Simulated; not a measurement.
# HgO: a single-point run

The task is a single-point run on HgO. The structure is shown as the input types it.

Program: an electronic-structure code. Level of theory: density functional or hybrid calculation with the settings of its input, plane waves (as first typed). These are calculated values, not measurements.

### Step 1. Starting point

The structure is tetragonal, space group I4/mmm (No. 139). The conventional cell has a = 3.386 Å, b = 3.386 Å, c = 4.928 Å, α = 90.00°, β = 90.00°, γ = 90.00°. Hg (site symmetry 4/mmm) is surrounded by 6 O at 2.39 to 2.46 Å. O (site symmetry 4/mmm) has 6 Hg at 2.39 to 2.46 Å as nearest neighbours.

Coordinates:

```xyz
2
Lattice="-1.6930 2.4640 1.6931 1.6930 -2.4640 1.6931 1.6930 2.4640 -1.6931" Properties=species:S:1:pos:R:3 pbc="T T T"
Hg    0.0000    0.0000    0.2878
O     0.0000    2.4640    0.2878
```

### Step 2. Running it

File input.yaml:

```yaml
crystal:
  lattice:
    - [-1.6930350784, 2.4640447998, 1.6930940089]
    - [1.6930350784, -2.4640447998, 1.6930940089]
    - [1.6930350784, 2.4640447998, -1.6930940089]
  atoms:
    - { symbol: Hg, position: [0.085, 0.085, 0.0] }
    - { symbol: O, position: [0.585, 0.085, 0.5] }
kpoints:
  mp_grid: { grid: [8, 8, 8] }
hamiltonian:
  xc: pbesol
scf:
  occupations: { method: fermi_dirac, width: 0.02 }
  n_extra_bands: 4
  convergence: { dr2_threshold: 1.0 }
  max_iter: 64
output:
  forces: true
  stress: true
  eigenvalues: true
```

The run is started by

```sh
$ dft run input.yaml --threads 4 --pin off --max-ram 3686MiB --backend cpu --events-out ev --progress --plain --runs-dir out
```

What happens when this is run?

The program finished normally, with warnings (force scf threshold loose, near symmetry operations not taken, stress scf threshold loose). Its log warns: «8 symmetry operations that the atoms keep within the bar at which the run's group was sought (crystal.symmetry.tolerance 1.0e-5 ...»

The threshold asked is loose, but the program put off the close and ended at dr2 = 7.9e-8, so little accuracy was lost here.

Run again and compare: delete scf.convergence.dr2_threshold (the default then holds).

Timing: of two timed runs behind this (inputs of 2 atoms), the shorter took 0.67 s of wall time and the longer 0.83 s, on 4 threads (processor not recorded). For example: PBEsol single point, 0.83 s. The program was a development build.
